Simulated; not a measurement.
**InCuSe2: ground state by PAW on the default files**

Aim: the ground state of InCuSe2 and its properties by PAW on the default files.

Computed with an electronic-structure code (DFT r²SCAN, scalar-relativistic, unless a step's input says otherwise).

**What was measured.**

“Optical functions and electronic structure of CuInSe2, CuGaSe2, CuInS2, and CuGaS2”, 2001, arxiv:cond-mat/0112048 reports, for a bulk crystal of InCuSe2 at 300 K: band gap 1.04 ± 0.01 eV (direct).

The runs below are set against these values where they give the same quantity.

### 1 The starting structure

It takes space group I-42d (No. 122, tetragonal). The conventional cell has a = 5.784 Å, b = 5.784 Å, c = 11.621 Å, α = 90.00°, β = 90.00°, γ = 90.00°. In (site symmetry -4) has 4 Se at 2.59 Å as nearest neighbours. Cu (site symmetry -4) has 4 Se at 2.44 Å as nearest neighbours. Se (site symmetry 2) has 2 Cu at 2.44 Å and 2 In at 2.59 Å as nearest neighbours.

Structure file:

```
CELL_PARAMETERS angstrom
-2.89181 2.89181 5.81070
2.89181 -2.89181 5.81070
2.89181 2.89181 -5.81070
ATOMIC_POSITIONS crystal
In 0.50000 0.50000 0.00000
In 0.25000 0.75000 0.50000
Cu 0.00000 0.00000 0.00000
Cu 0.75000 0.25000 0.50000
Se 0.37500 0.35238 0.47738
Se 0.64762 0.12500 0.02262
Se 0.87500 0.89762 0.52262
Se 0.10238 0.62500 0.97738
```

Structure: COD 1563481, as refined from experiment and not relaxed.

Atoms are numbered in the order of the input: In1, In2, Cu3, Cu4, Se5, Se6, Se7, Se8.

### 2 PAW on the default files

Input file input.yaml:

```yaml
crystal:
  lattice:
    - [-2.891805, 2.891805, 5.8107]
    - [2.891805, -2.891805, 5.8107]
    - [2.891805, 2.891805, -5.8107]
  atoms:
    - { symbol: In, position: [0.5, 0.5, 0.0] }
    - { symbol: In, position: [0.25, 0.75, 0.5] }
    - { symbol: Cu, position: [0.0, 0.0, 0.0] }
    - { symbol: Cu, position: [0.75, 0.25, 0.5] }
    - { symbol: Se, position: [0.375, 0.35238, 0.47738] }
    - { symbol: Se, position: [0.64762, 0.125, 0.02262] }
    - { symbol: Se, position: [0.875, 0.89762, 0.52262] }
    - { symbol: Se, position: [0.10238, 0.625, 0.97738] }
kpoints:
  mp_grid: { grid: [9, 9, 9] }
  band_path:
    path:
      - [0.0, 0.0, 0.0]
      - [0.0, 0.0, 0.5]
      - [0.25, 0.25, 0.25]
      - [0.0, 0.5, 0.0]
      - [0.0, 0.0, 0.0]
      - [0.5, 0.5, -0.5]
      - [0.3119185973, 0.6880814027, -0.3119185973]
      - [-0.3119185973, 0.3119185973, 0.3119185973]
      - [0.0, 0.0, 0.0]
    npoints: 14
scf:
  occupations: { method: fermi_dirac, width: 0.05 }
hamiltonian:
  xc: r2scan
  pseudopotentials: { kind: paw }
output:
  forces: true
  stress: true
  eigenvalues: true
  efg: { contact_densities: true }
  populations: true
  bader: true
  dos: { projected: true, de: 0.2, e_range: [-14, 8] }
  write_density: true
  write_potential: true
  elf: true
  volumetric_format: npy
```

Run with:

```console
$ dft run input.yaml --threads 4 --pin off --max-ram 10240MiB --backend cpu --events-out ev --progress --plain --runs-dir out
```

The program printed:

```text
In: output.efg is read without spin–orbit coupling, which moves field gradients at and beside such atoms by some per cent and up to a factor of two; PAW files take it under magnetization.noncollinear and magnetization.spin_orbit
Engine: dft
Pseudopotentials: kind: paw
Pseudopotential: In, paw, valence charge 13, recommended cutoff 500 eV (meta_gga)
Pseudopotential: Cu, paw, valence charge 19, recommended cutoff 500 eV (meta_gga)
Pseudopotential: Se, paw, valence charge 16, recommended cutoff 500 eV (meta_gga)
Functional definition: r2SCAN
  parameter k0 = 0.174
  parameter k1 = 0.065
  parameter a1 = 4.9479
  exchange = r2scan_x(k0 = k0, k1 = k1, a1 = a1)
  correlation = r2scan_c
Crystal: 8 atoms, lattice volume = 194.369 Å³
Basis set: ecut = 500 eV, 4925 PW (Γ), exchange–correlation on 216×216×216 points (64 copies of the dense FFT grid, shifted against one another)
Bands: 77, of which v1, the nominal top of the filled ones, is band 64 counted from 1 (63 counted from 0)
Symmetry: 8 space group operations
Space group: I-42d (ITA 122), of the structure as read, at distance tolerance 5.8e-5 Å
k-points: 75 of 729 (time reversal used)
Non-local potential: In, projectors of the file, l = 0: 2, l = 1: 2, l = 2: 2, l = 3: 2
Non-local potential: Cu, projectors of the file, l = 0: 3, l = 1: 2, l = 2: 3, l = 3: 1
Non-local potential: Se, projectors of the file, l = 0: 2, l = 1: 2, l = 2: 3, l = 3: 1
PAW form: soft (Blöchl's): semilocal exchange-correlation on the pseudo side does not see the compensation charge
PAW frozen core: In, regenerated for the run's functional (the file was generated under x = pbe(κ = 0.804, μ = 0.2195149727645171), c = pbe(β = 0.06672455060314922))
PAW frozen core: Cu, regenerated for the run's functional (the file was generated under x = pbe(κ = 0.804, μ = 0.2195149727645171), c = pbe(β = 0.06672455060314922))
PAW frozen core: Se, regenerated for the run's functional (the file was generated under x = pbe(κ = 0.804, μ = 0.2195149727645171), c = pbe(β = 0.06672455060314922))
PAW one-centre angular grid: In, 590 points (default); XC on 289 of its mesh's 2783 points in the sphere
PAW one-centre angular grid: Cu, 590 points (default); XC on 160 Gauss nodes
PAW one-centre angular grid: Se, 590 points (default); XC on 160 Gauss nodes
Initial density: superposition of atomic densities (neutral atoms: chi_scale 0, normalization atom), corrected by the library's trained network
Initial wavefunctions: pseudopotential atomic-orbital guess
Functional: x = r2scan, c = r2scan; τ floored in thin density (d = 2e-4 eV/Å³)
SCF iter   1: F=—  HF=-46403.113867 eV  |F-HF|=—  |Δ(HF+E_count)|=         —  Δρ=2.07e-2  dr2=5.50e-1  dr2_τ=2.39e-2  ethr=1.77e-3  ⟨swp⟩=6.0  Hψ=20811  notcnv=0  defer=39
preconditioner: auto → Resta (q_TF=auto, 2.545 Å⁻¹)  ε∞=4.2  [insulator: Δε(μ)=0.370 eV  Ē_g=12.548 eV  σ=0.050 eV  W_gap=0.91  n_scr=60 (ndim 8)  ℏωp=22.6 eV  f_vac=0.133  D(μ)=0.01/eV (n_scr^D=0)  ε∞_Penn≈4.2]
SCF iter   2: F=—  HF=-46403.142887 eV  |F-HF|=—  |Δ(HF+E_count)|=   2.90e-2  Δρ=1.60e-2  dr2=3.01e-1  dr2_τ=3.58e-3  ethr=4.30e-4  ⟨swp⟩=2.1  Hψ=11963  notcnv=0  defer=493
SCF iter   3: F=—  HF=-46403.061031 eV  |F-HF|=—  |Δ(HF+E_count)|=   8.19e-2  Δρ=5.37e-3  dr2=4.20e-2  dr2_τ=3.06e-4  ethr=2.35e-4  ⟨swp⟩=2.0  Hψ=10564  notcnv=0  defer=493
SCF iter   4: F=—  HF=-46403.055140 eV  |F-HF|=—  |Δ(HF+E_count)|=   5.89e-3  Δρ=6.51e-4  dr2=7.62e-4  dr2_τ=2.31e-5  ethr=3.28e-5  ⟨swp⟩=2.0  Hψ=7768  notcnv=0  defer=480
SCF iter   5: F=—  HF=-46403.055396 eV  |F-HF|=—  |Δ(HF+E_count)|=   2.56e-4  Δρ=4.79e-4  dr2=3.50e-4  dr2_τ=5.24e-6  ethr=5.95e-7  ⟨swp⟩=2.0  Hψ=7220  notcnv=0  defer=480
SCF iter   6: F=—  HF=-46403.055527 eV  |F-HF|=—  |Δ(HF+E_count)|=   1.31e-4  Δρ=1.58e-4  dr2=4.68e-5  dr2_τ=6.64e-7  ethr=2.73e-7  ⟨swp⟩=2.0  Hψ=6946  notcnv=0  defer=480
SCF iter   7: F=—  HF=-46403.055590 eV  |F-HF|=—  |Δ(HF+E_count)|=   6.29e-5  Δρ=7.73e-5  dr2=8.34e-6  dr2_τ=3.54e-8  ethr=3.66e-8  ⟨swp⟩=2.1  Hψ=7416  notcnv=0  defer=480
SCF iter   8: F=—  HF=-46403.055591 eV  |F-HF|=—  |Δ(HF+E_count)|=   1.12e-6  Δρ=9.30e-6  dr2=2.59e-7  dr2_τ=2.53e-9  ethr=6.52e-9  ⟨swp⟩=2.0  Hψ=6766  notcnv=0  defer=480
SCF iter   9: F=-46403.055591 eV  HF=-46403.055591 eV  |F-HF|=3.73e-9  |Δ(HF+E_count)|=   9.29e-8  Δρ=2.01e-6  dr2=1.04e-8  dr2_τ=1.80e-10  ethr=7.81e-11  ⟨swp⟩=13.9  Hψ=42241  notcnv=0
SCF 1 converged in 9 iterations: F = -46403.055591 eV  dr2 = 1.04e-8
NSCF: frozen V_eff on 113 k-points
SCF converged after 9 iterations
Free energy (F): -46403.055591 eV
Harris-Foulkes:  -46403.055591 eV  (|F-HF|=3.73e-9)
Internal energy: -46403.055045 eV  (E = F + TS)
E sigma→0 (E₀):  -46403.055318 eV
Entropy (-TS):   -0.000546 eV (-0.068 meV/atom)
Fermi energy:    8.582948 eV
--- Per-component energies (eV) ---
  E_band       = -2736.680193
  E_kinetic    = 1562.794179
  E_local      = -24223.229123  (includes V_loc(G=0)·N_el)
  E_nonlocal   = -829.412769
  E_hartree    = 11201.578856
  E_xc         = -959.041849
  E_vxc        = -879.783295  (∫ρ·V_xc dr)
  E_paw        = -19448.852681  (= ΣΔE_a)
  E_vpaw       = -822.727675  (= ΣTr[D̂ρ^β])
  E_aug_tail   = -0.000536  (compensation charges beyond the density's cutoff)
  E_vtau       = 52.521538  (kinetic-family band-sum trace: ∫τ·v_τ [+ j·A + Jᵃ·Aᵃ] dr)
  E_ewald      = -13701.160918
  E_core_change = -5.730205  (= ΣΔE_core)
  E_smearing   = -0.000546  (= −TS)
  E_closure    = 0.000000  (closes the sum)
  Σ components = -46403.055591   (vs F -46403.055591, Δ=0.00e0)
--- Forces (eV/Å), atoms counted from 1 ---
  atom   1  In     0.00000000     0.00000000     0.00000000
  atom   2  In     0.00000000    -0.00000000    -0.00000000
  atom   3  Cu     0.00000000     0.00000000    -0.00000000
  atom   4  Cu     0.00000000     0.00000000    -0.00000000
  atom   5  Se    -0.38450133     0.00000000     0.00000000
  atom   6  Se     0.00000000     0.38450133     0.00000000
  atom   7  Se     0.38450133     0.00000000     0.00000000
  atom   8  Se    -0.00000000    -0.38450133     0.00000000
  max |Σ_I F_I| component: 5.55e-17 eV/Å
--- Stress (GPa, compression-positive) ---
        1.102416       0.000000       0.000000
        0.000000       1.102416      -0.000000
       -0.000000      -0.000000       0.959826
  P = ⅓ Tr σ = 1.0549 GPa (10.549 kbar)
--- Band table (eV; the first three rows and the last of 75) ---
  k-point 0: bands = ["-106.8421", "-106.8421", "-62.7150", "-62.7150", "-62.6930", "-62.6930", "-62.6930", "-62.6930", "-40.3639", "-40.3638", "-40.3636", "-40.3636", "-40.3617", "-40.3616", "-40.3616", "-40.3616", "-40.3064", "-40.3063", "-40.3063", "-40.3063", "-40.2857", "-40.2855", "-40.2854", "-40.2854", "-40.2738", "-40.2738", "-40.2737", "-40.2737", "-7.4972", "-7.4880", "-7.4880", "-7.2064", "-7.1822", "-7.1822", "-7.1034", "-7.1010", "-7.0849", "-7.0734", "-6.3169", "-4.7950", "-4.7801", "-4.7801", "1.5011", "2.3844", "3.3579", "3.9411", "4.0237", "4.4354", "4.4354", "4.8106", "4.8106", "5.2388", "5.2388", "5.3054", "6.5147", "6.5403", "6.6238", "6.8865", "6.8923", "6.8923", "7.0102", "8.3968", "8.3968", "8.4283", "8.5733", "10.5623", "10.8089", "12.5840", "12.5840", "13.2866", "13.5601", "13.5601", "13.6100", "13.8250", "14.8721", "14.8721", "15.3749"]
  k-point 1: bands = ["-106.8421", "-106.8421", "-62.7150", "-62.7150", "-62.6930", "-62.6930", "-62.6930", "-62.6930", "-40.3639", "-40.3638", "-40.3636", "-40.3636", "-40.3617", "-40.3616", "-40.3616", "-40.3616", "-40.3064", "-40.3063", "-40.3063", "-40.3063", "-40.2857", "-40.2855", "-40.2854", "-40.2854", "-40.2738", "-40.2738", "-40.2737", "-40.2737", "-7.4991", "-7.4945", "-7.4824", "-7.2086", "-7.1963", "-7.1836", "-7.1019", "-7.0999", "-7.0848", "-7.0738", "-6.2365", "-4.8313", "-4.8212", "-4.7869", "1.5553", "2.3551", "3.3096", "3.9415", "3.9444", "4.4111", "4.6494", "4.7709", "4.8391", "5.0743", "5.2528", "5.3407", "6.5503", "6.6016", "6.6545", "6.7678", "6.8548", "7.0397", "7.0510", "7.7307", "8.2866", "8.3692", "9.3254", "10.7300", "11.1326", "12.5233", "12.5931", "12.9720", "13.3500", "13.5347", "13.8125", "14.0387", "14.5967", "14.9482", "16.0442"]
  k-point 2: bands = ["-106.8421", "-106.8421", "-62.7150", "-62.7150", "-62.6930", "-62.6930", "-62.6930", "-62.6930", "-40.3638", "-40.3638", "-40.3636", "-40.3636", "-40.3617", "-40.3616", "-40.3616", "-40.3616", "-40.3064", "-40.3063", "-40.3063", "-40.3063", "-40.2857", "-40.2855", "-40.2854", "-40.2854", "-40.2738", "-40.2738", "-40.2737", "-40.2737", "-7.5085", "-7.5041", "-7.4656", "-7.2411", "-7.2024", "-7.1870", "-7.0982", "-7.0965", "-7.0847", "-7.0754", "-6.0214", "-4.9509", "-4.9183", "-4.7898", "1.6457", "2.1997", "3.1739", "3.9544", "3.9815", "4.2697", "4.7288", "4.8401", "4.9615", "4.9887", "5.3086", "5.3903", "6.5969", "6.6833", "6.7264", "6.7437", "6.8824", "7.1670", "7.1827", "7.3218", "7.9566", "8.2865", "9.9948", "10.8043", "11.7098", "12.2880", "12.6368", "12.7671", "13.2056", "13.8241", "14.0308", "14.0503", "14.9581", "15.4711", "16.4187"]
  k-point 74: bands = ["-106.8421", "-106.8421", "-62.7150", "-62.7150", "-62.6931", "-62.6931", "-62.6930", "-62.6930", "-40.3638", "-40.3638", "-40.3636", "-40.3636", "-40.3617", "-40.3616", "-40.3616", "-40.3616", "-40.3064", "-40.3064", "-40.3063", "-40.3063", "-40.2856", "-40.2856", "-40.2854", "-40.2854", "-40.2738", "-40.2738", "-40.2737", "-40.2737", "-7.5036", "-7.4981", "-7.3959", "-7.3854", "-7.1658", "-7.1623", "-7.1098", "-7.1093", "-7.0727", "-7.0726", "-5.5712", "-5.5644", "-4.8558", "-4.8050", "1.8967", "1.9322", "3.8769", "3.9064", "4.5906", "4.7025", "4.7385", "4.8342", "4.9459", "5.0348", "5.1268", "5.1483", "6.5302", "6.5844", "6.6558", "6.6653", "7.1043", "7.1984", "7.3044", "7.4750", "7.5624", "7.6439", "10.4750", "10.5342", "10.6159", "10.7181", "11.5868", "11.5912", "12.6557", "12.7159", "14.8662", "15.2111", "15.3214", "15.8671", "16.3753"]
--- Löwdin populations: 8 sites ---
  site symbol       q [e]
     0     In     12.5372
     1     In     12.5372
     2     Cu     18.4207
     3     Cu     18.4207
     4     Se     16.4182
     5     Se     16.4182
     6     Se     16.4182
     7     Se     16.4182
  spilling = 0.003212 (of n_electrons = 128.000000)
--- Bader charges: 8 sites ---
  site symbol  charge [e]  shift [e]
     0     In      1.1187     0.0029
     1     In      1.1187     0.0029
     2     Cu      0.4175     0.0016
     3     Cu      0.4175     0.0016
     4     Se     -0.7681     0.0022
     5     Se     -0.7681     0.0022
     6     Se     -0.7681     0.0022
     7     Se     -0.7681     0.0022
  estimated error of the sums over rays = 4.0e-4 e
```

It took 2 min on 4 threads of Arm Neoverse V2, shared host; peak memory 2.3 GiB.

This run gives: pressure 1.05 GPa; gap 0.15 eV, direct at Γ; largest force 0.385 eV/Å.

Levels at the path's labelled points, in eV from the valence-band top:

| point | band 61 | band 62 | band 63 | band 64 | band 65 | band 66 | band 67 |
| --- | --- | --- | --- | --- | --- | --- | --- |
| Γ | -1.42 | -0.03 | -0.03 | 0.00 | 0.15 | 2.13 | 2.38 |
| X | -0.77 | -0.77 | -0.46 | -0.46 | 1.33 | 1.33 | 3.55 |
| P | -0.76 | -0.76 | -0.61 | -0.61 | 1.64 | 1.64 | 3.33 |
| N | -1.17 | -1.10 | -0.97 | -0.50 | 2.31 | 2.73 | 3.43 |
| Γ | -1.42 | -0.03 | -0.03 | 0.00 | 0.15 | 2.13 | 2.38 |
| M | -1.07 | -1.07 | -0.82 | -0.82 | 2.03 | 2.03 | 2.12 |
| S | -1.27 | -0.99 | -0.70 | -0.57 | 2.24 | 2.54 | 2.63 |
| S0 | -1.27 | -0.99 | -0.70 | -0.57 | 2.24 | 2.54 | 2.63 |
| Γ | -1.42 | -0.03 | -0.03 | 0.00 | 0.15 | 2.13 | 2.38 |

States per cell, counted by energy window (eV from the valence-band top, on a grid of 0.20 eV):

| from | to | total | Se 4p | Cu 3d | In 5p | In 5s |
| --- | --- | --- | --- | --- | --- | --- |
| -10 | -9 | 0.00 | 0.00 | 0.00 | 0.00 | 0.00 |
| -9 | -8 | 0.00 | 0.00 | 0.00 | 0.00 | 0.00 |
| -8 | -7 | 0.00 | 0.00 | 0.00 | 0.00 | 0.00 |
| -7 | -6 | 4.00 | 2.12 | 0.09 | 0.12 | 1.42 |
| -6 | -5 | 2.24 | 1.49 | 0.07 | 0.24 | 0.01 |
| -5 | -4 | 4.69 | 3.23 | 0.48 | 0.57 | 0.05 |
| -4 | -3 | 13.07 | 8.53 | 3.31 | 0.86 | 0.05 |
| -3 | -2 | 0.01 | 0.00 | 0.00 | 0.00 | 0.00 |
| -2 | -1 | 15.01 | 1.40 | 12.82 | 0.27 | 0.16 |
| -1 | 0 | 4.99 | 1.79 | 2.83 | 0.13 | 0.04 |
| 0 | 1 | 0.05 | 0.02 | 0.00 | 0.00 | 0.01 |
| 1 | 2 | 1.96 | 0.70 | 0.06 | 0.15 | 0.72 |
| 2 | 3 | 2.99 | 0.85 | 0.07 | 0.79 | 0.76 |
| 3 | 4 | 3.96 | 0.56 | 0.04 | 1.96 | 0.11 |
| 4 | 5 | 4.73 | 0.80 | 0.03 | 1.78 | 0.10 |

| atom | Bader charge (e) | basin volume (Å³) |
| --- | --- | --- |
| In1 | +1.12 | 20.60 |
| Cu3 | +0.42 | 15.76 |
| Se5 | -0.77 | 30.41 |

The fields are shown in the conventional cell, carried over from the run's grid by interpolation.

Density in the ac plane at y = 0.000 (fractional), which holds In and Cu.

Ten even steps from '0' (0.01 e/Å³) to '9' (70.56 e/Å³):
```
000000000000
000000000000
000000000000
000000000000
000001910000
000000000000
000000000000
000000000000
000000000000
100000000000
000000000000
000000000000
000000000000
000000000000
000000100000
000000000000
000000000000
000000000000
000000000000
910000000001
```
Columns run along a and rows up along c, over one cell in 12 and 20 even steps from the bottom left corner. Atoms in the plane (fractional): In at (0.00, 0.50), In at (0.50, 0.25), Cu at (0.00, 0.00), Cu at (0.50, 0.75).

ELF in the same plane.

Ten even steps from ' ' (0.00) to '@' (0.93):
```
--::..::::      ::::..::
....==**++::  ::++**==..
  ::++**==......==**++::
    ::::..::--::..::::  
      ....==@@==....    
    ..::..::--::..::..  
  ..==++--......--++==..
..::--++==..  ..==++--::
..::::::..      ..::::::
    ::..          ..::  
..::::::..      ..::::::
..::--==--..  ..--==--::
  ..--==--::::::--==--..
    ..::::::..::::::..  
      ..::      ::..    
    ..::::::..::::::..  
  ..==++--::::::--++==..
....--++==..  ..==++--..
--::..::..      ..::..::
@@==....          ....==
```
Columns run along a and rows up along c, over one cell in 12 and 20 even steps from the bottom left corner. Atoms in the plane (fractional): In at (0.00, 0.50), In at (0.50, 0.25), Cu at (0.00, 0.00), Cu at (0.50, 0.75).

Both are smooth fields of the valence electrons: close to the nuclei they are not physical.

Maxima of ELF outside the ion cores: 0.84 on the Se–Cu line, 0.8 Å from Se; 0.80 in the shell around Se, 0.9 Å from Se.

### 3 Summary of results

```
           quantity                              value
           pressure                       PAW 1.05 GPa
          gap (PAW)               0.15 eV, direct at Γ
      largest force                     PAW 0.385 eV/Å
Bader charges (PAW)  In1 +1.12, Cu3 +0.42, Se5 -0.77 e
  highest ELF (PAW)               0.84, 0.81 Å from Se
```

At this geometry the cell is under compression of 1.1 GPa, so it would expand if let go. A gap opens: 0.15 eV, direct at Γ. It is the Kohn-Sham gap of a semilocal functional. Measured gap of InCuSe2: 1.04 eV (direct; 300 K; “Optical functions and electronic structure of CuInSe2, CuGaSe2, CuInS2, and CuGaS2”, 2001, arxiv:cond-mat/0112048). This calculation gives 0.15 eV (-86.1 %). Semilocal functionals fall short of gaps. The calculation has no temperature and no excitons, and leaves out spin-orbit coupling. The top eV of the valence band is mostly Cu 3d (61 % of the projected weight). The projection holds only the atomic shells that the datasets carry (In 5s, In 5p, Cu 4s, Cu 3d, Se 4s, Se 4p in this range).
